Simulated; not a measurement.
# A point defect in CsCl: Fe on a Cs site, part 4 of 4

What does an Fe on a Cs site cost in CsCl, and how do its neighbours move? It is set in a cell of 32 host atoms, in the charges +1, 0, -1.

DFT PBE, scalar-relativistic, plane waves, PAW.

### Step 17. The log goes on: Fe on a Cs site (a), charge -1, atoms relaxed at the host's cell, started again with a moment of 2 muB

Output, continued:

```text
  E_corr1          = +0.192761  (monopole, q²α_M/2εL)
  F Makov-Payne    = -106864.071906  (F + E_corr1; no measured alignment; for a localised charge, not one spread in a band: unchecked)
  no potential alignment in this run, which stands beside a crystal: run the host's input off dft write-host-input, and read the two finished runs by dft place-levels (neither reads a slab, a wire or a sheet, whose cell leaves a vacuum)
--- Band table (eV; the first three rows and the last of 6) ---
[... 4 lines left out ...]
--- Relaxed structure (2 steps of the walk, 2 accepted, 0 SCFs on fresh bases) ---
  F+E_penalty+E_count = -106864.26466758 eV   max|allowed force component| = 1.534e-2 eV/Å
  atoms:
    - { symbol: Fe, position: [0.0, 0.0, 0.9999999999999999] }
    - { symbol: Cs, position: [0.0, 0.0, 0.49999999999999994] }
    - { symbol: Cs, position: [0.0, 0.49999999999999994, 0.0] }
    - { symbol: Cs, position: [0.0, 0.49999999999999994, 0.49999999999999994] }
    - { symbol: Cs, position: [0.24999999999999997, 0.24999999999999997, 0.24999999999999997] }
    - { symbol: Cs, position: [0.5000000000000001, 0.9999999999999999, 0.9999999999999999] }
    - { symbol: Cs, position: [0.23659130970000003, 0.23659130970000003, 0.7634086902999999] }
    - { symbol: Cs, position: [0.4999999999999999, 0.0, 0.49999999999999994] }
    - { symbol: Cs, position: [0.23659130970000003, 0.7634086902999999, 0.23659130970000003] }
    - { symbol: Cs, position: [0.4999999999999999, 0.49999999999999994, 0.0] }
    - { symbol: Cs, position: [0.23659130969999997, 0.7634086902999999, 0.7634086902999999] }
    - { symbol: Cs, position: [0.49999999999999994, 0.49999999999999994, 0.49999999999999994] }
    - { symbol: Cs, position: [0.7634086902999999, 0.2365913097, 0.2365913097] }
    - { symbol: Cs, position: [0.7634086902999999, 0.23659130969999997, 0.7634086902999999] }
    - { symbol: Cs, position: [0.7634086902999999, 0.7634086902999999, 0.23659130969999997] }
    - { symbol: Cs, position: [0.75, 0.75, 0.75] }
    - { symbol: Cl, position: [0.385923582075, 0.8713588059749999, 0.8713588059749999] }
    - { symbol: Cl, position: [0.37486274877500003, 0.8754117536749999, 0.374862748775] }
    - { symbol: Cl, position: [0.37486274877500003, 0.374862748775, 0.8754117536749999] }
    - { symbol: Cl, position: [0.374862748775, 0.374862748775, 0.374862748775] }
    - { symbol: Cl, position: [0.614076417925, 0.128641194025, 0.128641194025] }
    - { symbol: Cl, position: [0.8713588059749999, 0.8713588059749999, 0.8713588059749999] }
    - { symbol: Cl, position: [0.625137251225, 0.12458824632499998, 0.625137251225] }
    - { symbol: Cl, position: [0.871358805975, 0.8713588059749999, 0.385923582075] }
    - { symbol: Cl, position: [0.625137251225, 0.625137251225, 0.12458824632499998] }
    - { symbol: Cl, position: [0.871358805975, 0.385923582075, 0.8713588059749999] }
    - { symbol: Cl, position: [0.625137251225, 0.625137251225, 0.625137251225] }
    - { symbol: Cl, position: [0.8754117536749999, 0.374862748775, 0.374862748775] }
    - { symbol: Cl, position: [0.128641194025, 0.128641194025, 0.128641194025] }
    - { symbol: Cl, position: [0.12864119402500002, 0.128641194025, 0.614076417925] }
    - { symbol: Cl, position: [0.12864119402500002, 0.614076417925, 0.128641194025] }
    - { symbol: Cl, position: [0.12458824632499998, 0.625137251225, 0.625137251225] }
--- Löwdin populations: 32 sites ---
  site symbol       q [e]    m [muB]
     0     Fe     15.8316     3.8710
     1     Cs      8.2047    -0.0000
     2     Cs      8.2047    -0.0000
     3     Cs      8.2047    -0.0000
     4     Cs      8.2099     0.0004
     5     Cs      8.2047    -0.0000
     6     Cs      8.2221     0.0076
     7     Cs      8.2047    -0.0000
     8     Cs      8.2221     0.0076
     9     Cs      8.2047    -0.0000
    10     Cs      8.2221     0.0076
    11     Cs      8.2104    -0.0002
    12     Cs      8.2221     0.0076
    13     Cs      8.2221     0.0076
    14     Cs      8.2221     0.0076
    15     Cs      8.2099     0.0004
    16     Cl      7.7267     0.0109
    17     Cl      7.7317     0.0002
    18     Cl      7.7317     0.0002
    19     Cl      7.7317     0.0002
    20     Cl      7.7267     0.0109
    21     Cl      7.7267     0.0109
    22     Cl      7.7317     0.0002
    23     Cl      7.7267     0.0109
    24     Cl      7.7317     0.0002
    25     Cl      7.7267     0.0109
    26     Cl      7.7317     0.0002
    27     Cl      7.7317     0.0002
    28     Cl      7.7267     0.0109
    29     Cl      7.7267     0.0109
    30     Cl      7.7267     0.0109
    31     Cl      7.7317     0.0002
  spilling = 0.004961 (of n_electrons = 264.000000)
```

It took 62 s on 4 threads of Arm Neoverse V2, shared host; peak memory 4.1 GiB.

The steps of the relaxation:

| step | energy from step 1 (eV/cell) | largest force component (eV/Å) |
| --- | --- | --- |
| 1 | 0.0000 | 0.0154 |
| 2 | 0.0000 | 0.0153 |

Step 1 is the start. Step 2 solves the same geometry again.

Total moment 4.00 μB. The largest moments inside atomic spheres (μB): Fe1 (3.67).

Both starts end within 3 meV of each other, with 4.00 and 4.00 μB.

### Step 18. Putting the energies together

| charge | E(defect cell) - E(host) (eV) | image and alignment correction (eV) | over the neutral state, Fermi level at the valence top (eV) | formation energy (eV) | moment over the host's (μB) | largest move (Å) | neighbours |
| --- | --- | --- | --- | --- | --- | --- | --- |
| +1 | 1192.211 | -0.165 | -2.277 | 4.30 | 4.00 | 0.60 | 8 Cl at 3.04 Å |
| 0 | 1196.860 | 0.000 | 0.000 | 6.58 | 3.27 | 0.25 | 8 Cl at 3.39 Å |
| -1 | 1201.881 | 0.298 | 2.780 | 9.36 | 4.00 | 0.23 | 8 Cl at 3.75 Å |

Atoms are taken from and returned to the elements' standard states: Cs -5670.764 eV, Fe -4480.485 eV an atom at this level. Charged cells are corrected for image charges with the static dielectric tensor and aligned with the host's potential at far atoms (dft place-levels); the valence top of the host lies at 2.539 eV on the runs' scale, and no band-filling term is added.

| Fermi level (eV) | charge +1 | charge 0 | charge -1 |
| --- | --- | --- | --- |
| 0.00 | 4.30 | 6.58 | 9.36 |
| 1.25 | 5.56 | 6.58 | 8.11 |
| 2.51 | 6.81 | 6.58 | 6.85 |
| 3.76 | 8.07 | 6.58 | 5.60 |
| 5.02 | 9.32 | 6.58 | 4.34 |

### Step 19. Summary of results

What follows sums up all 4 parts.

```
                                                  quantity           value
                                 formation energy, neutral         6.58 eV
                                           moment, neutral         3.27 μB
nearest atoms after relaxation, one image of each, neutral  8 Cl at 3.39 Å
                        level (+1/0) above the valence top         2.28 eV
                        level (0/-1) above the valence top         2.78 eV
```

Forming the neutral defect takes 6.58 eV with the elements as reservoirs. The neutral defect changes the cell's moment by 3.27 μB (a fraction, from partly filled bands of the small cell). Among the charges computed the stable one is +1 at the valence top, changing to 0 at 2.28 eV, changing to -1 at 2.78 eV, in a gap of 5.02 eV. The alignment term, up to 0.36 eV here, is marked as doubtful by the program in a cell of this size. Levels are placed in the host's Kohn-Sham gap, which is usually too small at this level and squeezes them. A cell of 32 sites leaves finite-size errors of tenths of an eV, or more where the defect fills or empties host bands. A distortion of lower symmetry was not tried. Where the defect's electrons or holes spill into a band, band filling in so small a cell adds more.
